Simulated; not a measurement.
# CuNi3: a trial structure relaxed, part 2 of 2

The task: take a trial cell of CuNi3 to zero force and stress.

DFT PBE, scalar-relativistic, plane waves, PAW. Earlier steps stand in the parts before.

## (4) Relaxation on the finer mesh

The end of the coarse run is made exact in the group found at a tolerance of 0.06 Å and reduced to its primitive cell.

The input, input.yaml:

```yaml
crystal:
  lattice:
    - [-1.7740730252, 1.7740730252, 3.532734559]
    - [1.7740730252, -1.7740730252, 3.532734559]
    - [1.7740730252, 1.7740730252, -3.532734559]
  atoms:
    - { symbol: Cu, position: [0.0, 0.0, 0.0] }
    - { symbol: Ni, position: [0.75, 0.25, 0.5], spin: 0.63 }
    - { symbol: Ni, position: [0.25, 0.75, 0.5], spin: 0.63 }
    - { symbol: Ni, position: [0.5, 0.5, 0.0], spin: 0.63 }
basis:
  ecutwfc: 420
kpoints:
  mp_grid: { grid: [18, 18, 18] }
hamiltonian:
  xc: pbe
scf:
  occupations: { method: gaussian, width: 0.1 }
output:
  forces: true
  stress: true
  eigenvalues: true
  populations: true
magnetization:
  spin_polarized: true
relax:
  adjacent_minimum: "off"
  f_tol: 0.01
  max_steps: 80
  cell: { stress_tol: 0.05 }
```

Run with:

```sh
$ dft run input.yaml --threads 4 --pin off --max-ram 8192MiB --backend cpu --events-out ev --progress --plain --runs-dir out
```

Standard output, shortened:

```text
Warning: RAYON_NUM_THREADS=4 ignored (pool sized by the plan → 4); use --threads N
[...]
Pseudopotentials: kind: paw
Pseudopotential: Cu, paw, valence charge 19, recommended cutoff 420 eV (normal), Cu.paw
Pseudopotential: Ni, paw, valence charge 18, recommended cutoff 420 eV (normal), Ni.paw
Functional definition: PBE
[...]
Crystal: 4 atoms, lattice volume = 44.475 Å³
Basis set: ecut = 420 eV, 851 PW (Γ), exchange–correlation on 60×60×60 points (8 copies of the dense FFT grid, shifted against one another)
Bands: 45, of which v1, the nominal top of the filled ones, is band 37 counted from 1 (36 counted from 0)
Symmetry: 16 space group operations
Space group: I4/mmm (ITA 139), of the structure as read, at distance tolerance 3.5e-5 Å
Magnetic group: BNS 139.531 (UNI 1191), of the structure as read, at distance tolerance 3.5e-5 Å
k-points: 480 of 5832
[...]
Starting moments: Σ|m| = 1.89 μB on 3 of 4 sites
[...]
        0.000000       0.000000      -0.045063
  P = ⅓ Tr σ = -0.0087 GPa (-0.087 kbar)
--- Band table (eV; the first three rows and the last of 960) ---
[...]
--- Relaxed structure (1 steps of the walk, 1 accepted, 1 SCFs on fresh bases) ---
  F+E_penalty+E_count = -24144.22893380 eV   max|allowed force component| = 2.602e-18 eV/Å   (the final SCF, on the basis selected at the relaxed cell)
  cell:  # Å, volume = 44.4748 Å³
    - [-1.7740730252, 1.7740730252, 3.532734559]
    - [1.7740730252, -1.7740730252, 3.532734559]
    - [1.7740730252, 1.7740730252, -3.532734559]
  atoms:
    - { symbol: Cu, position: [0.0, 0.0, 0.0] }
    - { symbol: Ni, position: [0.7500000000000001, 0.24999999999999997, 0.5000000000000001] }
    - { symbol: Ni, position: [0.24999999999999997, 0.7500000000000001, 0.5000000000000001] }
    - { symbol: Ni, position: [0.5, 0.5, 0.0] }
--- Löwdin populations: 4 sites ---
  site symbol       q [e]    m [muB]
     0     Cu     18.7588     0.0184
     1     Ni     17.8150     0.5361
     2     Ni     17.8150     0.5361
     3     Ni     17.7787     0.5886
  spilling = 0.011405 (of n_electrons = 73.000000)
```

Run time: 1.8 min. Hardware: 4 threads of Arm Neoverse V1, shared host; peak memory 1.5 GiB.

Relaxation path:

| step | E - E(step 1) (eV/cell) | largest force component (eV/Å) | pressure (GPa) | volume (Å³) |
| --- | --- | --- | --- | --- |
| 1 | 0.0000 | 0.0000 | -0.01 | 44.47 |
| 2 | 0.0000 | 0.0000 | -0.01 | 44.47 |

Step 1 is the start. Step 2 repeats the geometry before it on a plane-wave basis chosen anew for that cell, so its energy need not be comparable with the rows above.

Lengths and angles in the start's conventional setting:

|  | before | after | change |
| --- | --- | --- | --- |
| a (Å) | 3.548 | 3.548 | 0.0 % |
| b (Å) | 3.548 | 3.548 | 0.0 % |
| c (Å) | 7.065 | 7.065 | 0.0 % |
| volume (Å³/atom) | 11.12 | 11.12 | 0.0 % |
| shortest distance (Å) | 2.503 | 2.503 | 0.0 % |
| space group (0.01 Å) | I4/mmm | I4/mmm | same |

The run keeps the 16 symmetry operations of the start, so it could not have lowered the symmetry.

Site by site:

```csv
atom,moment in the atom's sphere (μB),Löwdin electrons
Cu1,0.01,18.76
Ni2,0.55,17.81
Ni3,0.55,17.81
Ni4,0.59,17.78
```

The Löwdin counts miss 0.83 of the 73 electrons, which the atomic orbitals do not span, so they are no charges.

## (5) Changed: basis.precision f64, hubbard.sites [{species: Cu, l: d, u_eff: 2.0}], hubbard.double_counting amf, chi_scale 0.0, eigensolver.kind davidson

Changes to input.yaml since step 4:

```diff
@@ -12,2 +12,3 @@
   ecutwfc: 420
+  precision: f64
 kpoints:
@@ -16,15 +17,12 @@
   xc: pbe
+  hubbard: { sites: [{ species: Cu, l: d, u_eff: 2.0 }], double_counting: amf }
 scf:
   occupations: { method: gaussian, width: 0.1 }
+  initial_density: { chi_scale: 0.0 }
+  eigensolver: { kind: davidson }
 output:
   forces: true
+  eigenvalues: true
   stress: true
-  eigenvalues: true
-  populations: true
 magnetization:
   spin_polarized: true
-relax:
-  adjacent_minimum: "off"
-  f_tol: 0.01
-  max_steps: 80
-  cell: { stress_tol: 0.05 }
```

Run with:

```sh
$ dft run input.yaml --threads 4 --pin off --max-ram 8192MiB --backend cpu --events-out ev --progress --plain --runs-dir out
```

Standard output:

```text
Warning: RAYON_NUM_THREADS=4 ignored (pool sized by the plan → 4); use --threads N
Cu: projections on atomic orbitals take those of the free atom [Ne] 3s2 3p6 3d10 4s1, of charge +0.00 (hamiltonian.pseudopotentials.projection_atoms); the dataset's partial waves leave at most 2.0e-6 of an orbital's norm unspanned inside its sphere
Ni: projections on atomic orbitals take those of the free atom [Ne] 3s2 3p6 3d8 4s2, of charge +0.00 (hamiltonian.pseudopotentials.projection_atoms); the dataset's partial waves leave at most 1.6e-6 of an orbital's norm unspanned inside its sphere
[... 9 set-up lines as earlier in the session ...]
davidson cushion auto → off  (block headroom 7 ≥ Hubbard manifold empty extent 0; pin scf.eigensolver.cushion to override)
Crystal: 4 atoms, lattice volume = 44.475 Å³
Basis set: ecut = 420 eV, 851 PW (Γ), exchange–correlation on 60×60×60 points (8 copies of the dense FFT grid, shifted against one another)
Bands: 45, of which v1, the nominal top of the filled ones, is band 37 counted from 1 (36 counted from 0)
[... 2 set-up lines as earlier in the session ...]
Magnetic group: BNS 139.531 (UNI 1191), of the structure as read, at distance tolerance 3.5e-5 Å
k-points: 480 of 5832
[... 5 set-up lines as earlier in the session ...]
Initial density: superposition of atomic densities (chi_scale 0, normalization cell)
Starting moments: Σ|m| = 1.89 μB on 3 of 4 sites
[... 2 set-up lines as earlier in the session ...]
SCF iter   1: F=—  HF=-24154.371972 eV  |F-HF|=—  |Δ(HF+E_count)|=         —  Δρ=4.21e-1 (↑3.43e-1 ↓4.21e-1)  dr2=2.18e2  dr2_m=1.74e0  M=0.419 μB ∫|m|=0.472 μB  β_m=0.30  ethr=1.00e-1  ⟨swp⟩=5.1  Hψ=121039  notcnv=0
preconditioner: auto → Kerker (q_TF=auto, 2.963 Å⁻¹)  [metal: Δε(μ)=0.000 eV  Ē_g=9.442 eV  σ=0.100 eV  W_gap=0.00  n_scr=14 (ndim 8)  ℏωp=35.7 eV  f_vac=0.000  D(μ)=9.08/eV (n_scr^D=178)]
spin=Collinear: Kerker preconditioning applied to the charge; magnetization (m = ρ↑ − ρ↓) channel mixes plain (no charge-response kernel on spin).
SCF iter   2: F=—  HF=-24157.643077 eV  |F-HF|=—  |Δ(HF+E_count)|=    3.27e0  Δρ=2.24e-1 (↑1.99e-1 ↓2.24e-1)  dr2=4.24e1  dr2_m=1.35e-1  M=1.527 μB ∫|m|=1.596 μB  β_m=1.00  ethr=1.00e-1  ⟨swp⟩=3.9  Hψ=102384  notcnv=0  defer=21
SCF iter   3: F=—  HF=-24145.006045 eV  |F-HF|=—  |Δ(HF+E_count)|=    1.26e1  Δρ=7.67e-2 (↑7.50e-2 ↓7.67e-2)  dr2=4.96e0  dr2_m=1.62e-2  M=1.539 μB ∫|m|=1.694 μB  β_m=0.30  ethr=5.80e-2  ⟨swp⟩=3.0  Hψ=92883  notcnv=0  defer=6
iter 4 solved again at ethr=1.55e-4 eV; its pass at ethr=6.80e-3 eV (dr2=1.13e-1 eV) is discarded
SCF iter   4: F=—  HF=-24144.079425 eV  |F-HF|=—  |Δ(HF+E_count)|=   9.27e-1  Δρ=1.41e-2 (↑1.33e-2 ↓1.41e-2)  dr2=1.12e-1  dr2_m=1.73e-2  M=1.464 μB ∫|m|=1.639 μB  β_m=0.30  ethr=1.55e-4  ⟨swp⟩=3.6  Hψ=190811  notcnv=0  defer=303
SCF iter   5: F=—  HF=-24144.194126 eV  |F-HF|=—  |Δ(HF+E_count)|=   1.15e-1  Δρ=1.36e-2 (↑1.01e-2 ↓1.36e-2)  dr2=2.16e-1  dr2_m=4.94e-3  M=1.471 μB ∫|m|=1.661 μB  β_m=0.30  ethr=1.54e-4  ⟨swp⟩=3.2  Hψ=110053  notcnv=0  defer=128
SCF iter   6: F=—  HF=-24144.206433 eV  |F-HF|=—  |Δ(HF+E_count)|=   1.23e-2  Δρ=5.62e-3 (↑5.62e-3 ↓4.64e-3)  dr2=3.08e-2  dr2_m=5.35e-3  M=1.493 μB ∫|m|=1.690 μB  β_m=0.30  ethr=1.54e-4  ⟨swp⟩=2.1  Hψ=85613  notcnv=0  defer=77
SCF iter   7: F=—  HF=-24144.234607 eV  |F-HF|=—  |Δ(HF+E_count)|=   2.82e-2  Δρ=9.74e-3 (↑7.96e-3 ↓9.74e-3)  dr2=7.11e-2  dr2_m=7.49e-3  M=1.533 μB ∫|m|=1.741 μB  β_m=1.00  ethr=4.22e-5  ⟨swp⟩=3.2  Hψ=102653  notcnv=0  defer=96
SCF iter   8: F=—  HF=-24144.228175 eV  |F-HF|=—  |Δ(HF+E_count)|=   6.43e-3  Δρ=5.51e-3 (↑5.09e-3 ↓5.51e-3)  dr2=3.25e-2  dr2_m=4.91e-4  M=1.543 μB ∫|m|=1.768 μB  β_m=1.00  ethr=4.22e-5  ⟨swp⟩=2.1  Hψ=79190  notcnv=0  defer=39
SCF iter   9: F=—  HF=-24144.224225 eV  |F-HF|=—  |Δ(HF+E_count)|=   3.95e-3  Δρ=7.67e-3 (↑5.81e-3 ↓7.67e-3)  dr2=5.16e-2  dr2_m=6.16e-4  M=1.533 μB ∫|m|=1.766 μB  β_m=0.30  ethr=4.22e-5  ⟨swp⟩=3.1  Hψ=93004  notcnv=0  defer=24
Mixer restart at iter 9: flushing history
spin-set hold released at iteration 9 (site moments contracting): the magnetisation degrees of freedom join the quasi-Newton model from the next iteration; the mixer history was flushed
SCF iter  10: F=—  HF=-24144.228235 eV  |F-HF|=—  |Δ(HF+E_count)|=   4.01e-3  Δρ=3.45e-3 (↑2.02e-3 ↓3.45e-3)  dr2=8.28e-3  dr2_m=4.73e-4  M=1.552 μB ∫|m|=1.789 μB  β_m=0.38  ethr=4.22e-5  ⟨swp⟩=3.0  Hψ=85839  notcnv=0  defer=9
SCF iter  11: F=—  HF=-24144.231182 eV  |F-HF|=—  |Δ(HF+E_count)|=   2.95e-3  Δρ=7.28e-3 (↑4.03e-3 ↓7.28e-3)  dr2=4.11e-2  dr2_m=1.92e-3  M=1.555 μB ∫|m|=1.795 μB  β_m=0.43  ethr=1.13e-5  ⟨swp⟩=3.0  Hψ=92056  notcnv=0  defer=7
SCF iter  12: F=—  HF=-24144.232144 eV  |F-HF|=—  |Δ(HF+E_count)|=   9.61e-4  Δρ=7.29e-3 (↑4.28e-3 ↓7.29e-3)  dr2=4.28e-2  dr2_m=2.03e-3  M=1.565 μB ∫|m|=1.815 μB  β_m=0.33  ethr=1.13e-5  ⟨swp⟩=3.1  Hψ=96786  notcnv=0  defer=6
SCF iter  13: F=—  HF=-24144.228503 eV  |F-HF|=—  |Δ(HF+E_count)|=   3.64e-3  Δρ=2.02e-3 (↑1.28e-3 ↓2.02e-3)  dr2=3.94e-4  dr2_m=8.77e-4  M=1.582 μB ∫|m|=1.835 μB  β_m=0.66  ethr=1.13e-5  ⟨swp⟩=3.0  Hψ=93408  notcnv=0  defer=5
SCF iter  14: F=—  HF=-24144.229429 eV  |F-HF|=—  |Δ(HF+E_count)|=   9.26e-4  Δρ=1.00e-3 (↑3.03e-4 ↓1.00e-3)  dr2=3.41e-4  dr2_m=1.24e-4  M=1.590 μB ∫|m|=1.847 μB  β_m=0.83  ethr=5.40e-7  ⟨swp⟩=3.0  Hψ=99798  notcnv=0  defer=5
SCF iter  15: F=—  HF=-24144.229515 eV  |F-HF|=—  |Δ(HF+E_count)|=   8.68e-5  Δρ=6.31e-4 (↑6.31e-4 ↓5.83e-4)  dr2=3.46e-4  dr2_m=3.18e-7  M=1.594 μB ∫|m|=1.855 μB  β_m=0.65  ethr=4.67e-7  ⟨swp⟩=3.5  Hψ=101559  notcnv=0  defer=2
SCF iter  16: F=—  HF=-24144.229432 eV  |F-HF|=—  |Δ(HF+E_count)|=   8.30e-5  Δρ=2.28e-4 (↑1.90e-4 ↓2.28e-4)  dr2=2.81e-5  dr2_m=1.51e-6  M=1.596 μB ∫|m|=1.858 μB  β_m=0.72  ethr=4.67e-7  ⟨swp⟩=3.1  Hψ=100587  notcnv=0  defer=2
SCF iter  17: F=—  HF=-24144.229448 eV  |F-HF|=—  |Δ(HF+E_count)|=   1.51e-5  Δρ=8.33e-5 (↑4.52e-5 ↓8.33e-5)  dr2=3.94e-6  dr2_m=4.07e-7  M=1.596 μB ∫|m|=1.859 μB  β_m=0.86  ethr=3.85e-8  ⟨swp⟩=3.0  Hψ=96087  notcnv=0  defer=2
SCF iter  18: F=—  HF=-24144.229448 eV  |F-HF|=—  |Δ(HF+E_count)|=   5.29e-7  Δρ=5.03e-5 (↑1.68e-5 ↓5.03e-5)  dr2=1.42e-6  dr2_m=1.40e-7  M=1.596 μB ∫|m|=1.859 μB  β_m=0.93  ethr=5.40e-9  ⟨swp⟩=2.8  Hψ=80861  notcnv=0  defer=2
SCF iter  19: F=—  HF=-24144.229448 eV  |F-HF|=—  |Δ(HF+E_count)|=   2.00e-8  Δρ=3.19e-5 (↑1.87e-5 ↓3.19e-5)  dr2=7.62e-7  dr2_m=2.45e-8  M=1.596 μB ∫|m|=1.859 μB  β_m=0.66  ethr=1.94e-9  ⟨swp⟩=3.0  Hψ=89824  notcnv=0  defer=2
SCF iter  20: F=-24144.229448 eV  HF=-24144.229448 eV  |F-HF|=5.29e-8  |Δ(HF+E_count)|=   1.06e-7  Δρ=7.72e-6 (↑4.49e-6 ↓7.72e-6)  dr2=3.80e-8  dr2_m=1.59e-9  M=1.596 μB ∫|m|=1.859 μB  ethr=1.04e-9  ⟨swp⟩=2.1  Hψ=78973  notcnv=0  defer=2
SCF 1 converged in 20 iterations: F = -24144.229448 eV  dr2 = 3.80e-8
  Residual-converged pass: ⟨swp⟩=3.0  Hψ=98727  notcnv=0  max |occ|·‖R‖ = 6.6e-6 eV (tolerance 6.7e-6 eV)  dr2=2.74e-8  dr2_m=1.66e-9  dr2_onsite=2.44e-8  max |Δocc| = 2.8e-10
the search or the solves at the SCF's close seem to have found levels that the self-consistency loop had missed (the run counts 6). By its estimate they hold under 1e-12 electrons; where the run keeps them, the occupations were computed again with them
SCF converged after 20 iterations
Magnetization: 1.5963 μB (37.2981 up, 35.7019 down)
Absolute magnetization: 1.8608 μB (∫|ρ↑−ρ↓|, with the PAW one-centre terms)
Spin contamination: 0.0236 ħ² per cell (⟨S²⟩ above its minimum at these occupations)
Per-site moments (μB) at R_I (Å): [(0.01206832437651589, 1.0326835519503623), (0.5470780767298528, 1.0326835519503623), (0.5470780767298528, 1.0326835519503623), (0.5916580216894841, 1.0326835519503623)]
Free energy (F): -24144.229448 eV
Harris-Foulkes:  -24144.229448 eV  (|F-HF|=5.29e-8)
Internal energy: -24144.205739 eV  (E = F + TS)
E sigma→0 (E₀):  -24144.217594 eV
Entropy (-TS):   -0.023709 eV (-5.927 meV/atom)
Fermi energy:    17.666127 eV
--- Per-component energies (eV) ---
  E_band       = -1211.272976
  E_kinetic    = 1146.933980
  E_local      = -14368.547692  (includes V_loc(G=0)·N_el)
  E_nonlocal   = 2297.597592
  E_hartree    = 6092.366361
  E_xc         = -343.843284
  E_vxc        = -443.466245  (∫ρ·V_xc dr)
  E_hubbard    = -0.000530  (on-site DFT+U / exact-exchange correction)
  E_vhub       = -0.001060  (the Hubbard potential's part of the band-sum identity)
  E_paw        = -6552.626391  (= ΣΔE_a)
  E_vpaw       = -2028.515082  (= ΣTr[D̂ρ^β])
  E_aug_tail   = 0.001497  (compensation charges beyond the density's cutoff)
  E_ewald      = -12416.087272
  E_smearing   = -0.023709  (= −TS)
  E_closure    = -0.000000  (closes the sum)
  Σ components = -24144.229448   (vs F -24144.229448, Δ=0.00e0)
DFT+U double counting: amf (around mean field; hamiltonian.hubbard.double_counting)
--- Forces (eV/Å), atoms counted from 1 ---
  atom   1  Cu     0.00000000     0.00000000     0.00000000
  atom   2  Ni     0.00000000    -0.00000000     0.00000000
  atom   3  Ni     0.00000000     0.00000000     0.00000000
  atom   4  Ni     0.00000000     0.00000000    -0.00000000
  max |Σ_I F_I| component: 1.26e-29 eV/Å
--- Stress (GPa, compression-positive) ---
        0.010025       0.000000      -0.000000
        0.000000       0.010025      -0.000000
       -0.000000      -0.000000      -0.048905
  P = ⅓ Tr σ = -0.0096 GPa (-0.096 kbar)
--- Band table (eV; the first three rows and the last of 960) ---
  k-point 0 ↑: bands = ["-94.8440", "-85.7916", "-85.6687", "-85.6505", "-52.2221", "-52.2034", "-52.2034", "-46.2704", "-46.1464", "-46.1464", "-46.1016", "-46.1016", "-46.0361", "-46.0325", "-46.0012", "-46.0012", "8.5899", "13.0676", "13.5668", "13.7332", "14.1384", "14.3763", "14.3763", "14.8141", "14.8141", "15.2692", "15.2692", "15.2736", "15.8473", "16.2489", "16.5504", "16.5792", "17.0247", "17.1628", "17.1907", "17.1907", "17.3942", "19.9570", "25.0378", "25.0378", "25.1117", "25.1117", "26.4968", "27.1642", "27.3732"]
  k-point 1 ↑: bands = ["-94.8440", "-85.7915", "-85.6685", "-85.6508", "-52.2221", "-52.2035", "-52.2034", "-46.2704", "-46.1471", "-46.1464", "-46.1014", "-46.0985", "-46.0356", "-46.0327", "-46.0045", "-46.0010", "8.6689", "13.1071", "13.5912", "13.7641", "14.1716", "14.3333", "14.3994", "14.7466", "14.8420", "15.2502", "15.2792", "15.2951", "15.8496", "16.2321", "16.5468", "16.5793", "16.9944", "17.0253", "17.1313", "17.1745", "17.3514", "20.2035", "24.4239", "24.5203", "24.7487", "24.8630", "26.5275", "27.8604", "28.0454"]
  k-point 2 ↑: bands = ["-94.8440", "-85.7914", "-85.6678", "-85.6516", "-52.2221", "-52.2036", "-52.2034", "-46.2702", "-46.1492", "-46.1465", "-46.1010", "-46.0895", "-46.0342", "-46.0333", "-46.0139", "-46.0005", "8.9039", "13.2208", "13.6621", "13.8560", "14.2077", "14.2711", "14.4641", "14.5630", "14.9239", "15.1982", "15.3119", "15.3517", "15.8386", "16.1842", "16.5160", "16.5760", "16.6494", "16.9279", "17.0420", "17.1179", "17.2596", "20.8227", "23.3629", "23.4724", "24.2236", "24.3792", "26.5955", "29.1672", "29.3362"]
  k-point 479 ↓: bands = ["-94.8053", "-85.0529", "-84.9908", "-84.9704", "-52.1797", "-52.1687", "-52.1687", "-45.4878", "-45.4878", "-45.4718", "-45.4039", "-45.4010", "-45.4010", "-45.3817", "-45.3386", "-45.3386", "11.3481", "11.5753", "13.1603", "13.3349", "13.8613", "13.8613", "14.3485", "15.1746", "15.5871", "16.1466", "16.1466", "16.4481", "16.6177", "16.9470", "16.9470", "17.3434", "17.3748", "17.4560", "17.8070", "17.9111", "17.9111", "18.1717", "19.8264", "19.8264", "26.4877", "26.6286", "31.8709", "32.0960", "32.0960"]
Occupation matrices written to <dir>
```

Wall time 87 s (4 threads of Arm Neoverse V1, shared host); peak memory 1.7 GiB.

```csv
run,ending,energy change,pressure (GPa),gap (eV),abs. moment (μB),force (eV/Å),cycles,time
step 4,converged,0,0.0,0.00,1.86,0.00,-,1.8 min
variant,converged,-0.1 meV/atom (U changed: no physical gain or loss),0.0,0.00,1.86,0.00,20,87 s
```

Changing the arithmetic precision, Hubbard U, start and solver hardly moves the energy: -0.1 meV/atom.

## (6) Outcome

The summary covers parts 1 to 2. Changes of volume or cell count from the first structure of part 1.

| quantity | value |
| --- | --- |
| symmetry at the end (tolerance 0.05 Å) | space group I4/mmm (No. 139) |
| conventional cell | a = 3.548 Å, b = 3.548 Å, c = 7.065 Å, α = 90.00°, β = 90.00°, γ = 90.00° |
| volume | 11.12 Å³/atom |
| energy over the elements | +0.03 eV/atom |
| gap on the mesh | none (metal) |
| total moment | 1.60 μB/cell |

In words: The space group I4/mmm (No. 139) is kept, and the volume per atom grows by 3.9 % from the first guess. The formation energy of this structure is too near zero to say whether it is bound against the elements. No finished test with a distortion of lower symmetry is shown, so the end may be a saddle point. Other magnetic orders were not searched.
